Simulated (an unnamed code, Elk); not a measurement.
**What spin–orbit coupling does to the bands of MgSe**

```
Mg Se
1.0
     0.00000    2.73372    2.73372
     2.73372    0.00000    2.73372
     2.73372    2.73372    0.00000
Mg Se
1 1
Direct
  0.00000 0.00000 0.00000
  0.50000 0.50000 0.50000
```

Atoms are numbered in the order listed.

Conventional cell: a = 5.467 Å, b = 5.467 Å, c = 5.467 Å, α = 90.00°, β = 90.00°, γ = 90.00°. Around Mg (atom 1) lie 6 Se at 2.73 Å. Se (atom 2) is surrounded by 6 Mg at 2.73 Å.

The cell is the one relaxed in the Materials Project (mp-10760), not relaxed further here; entries there can be hypothetical.

Levels of theory: DFT, PBE, all-electron APW+lo, Dirac cores, scalar-relativistic bands (Elk 11.2.3 with local patches); DFT, PBE, all-electron APW+lo, Dirac cores, scalar-relativistic bands with second-variational spin-orbit coupling (Elk 11.2.3 with local patches).

The runs use a Γ-centred 8×8×8 k mesh, Fermi–Dirac smearing of 0.0136 eV, R·Kmax = 8 on the mean sphere radius, lmax = 10, no spin polarisation; local orbitals for empty d or f shells were added to the species files; the unnamed code's LAPW agrees with Elk's plain run of this crystal within 0.15 eV in the gap (where the two part, Elk's levels and gaps are left out).

Levels between -4 and 3 eV, each run counted from its own valence-band top. Scalar levels are listed once for both spins; with the coupling every spinor state is counted. Levels near the edges of the range can cross them.

At Γ (0.000, 0.000, 0.000) the scalar-relativistic levels are 0.00 (×3), 2.55. What are they with spin–orbit coupling?

-0.41 (×2), 0.00 (×4), 2.41 (×2).

At L (0.500, 0.500, 0.500) the scalar-relativistic levels are -0.57 (×2). What are they with spin–orbit coupling?

-0.84 (×2), -0.58 (×2).

At U (0.625, 0.250, 0.625) the scalar-relativistic levels are -3.72, -3.29, -1.41. What are they with spin–orbit coupling?

-3.87 (×2), -3.42 (×2), -1.55 (×2), 2.91 (×2).

Without the coupling the gap is 1.81 eV, indirect from Γ to X (0.5, 0, 0.5). And with it?

1.67 eV, indirect from Γ to X (0.5, 0, 0.5).

Wall time with 2 atoms in the input: unnamed code, 7.8 s on one thread (processor not recorded). The unnamed code was a development build.
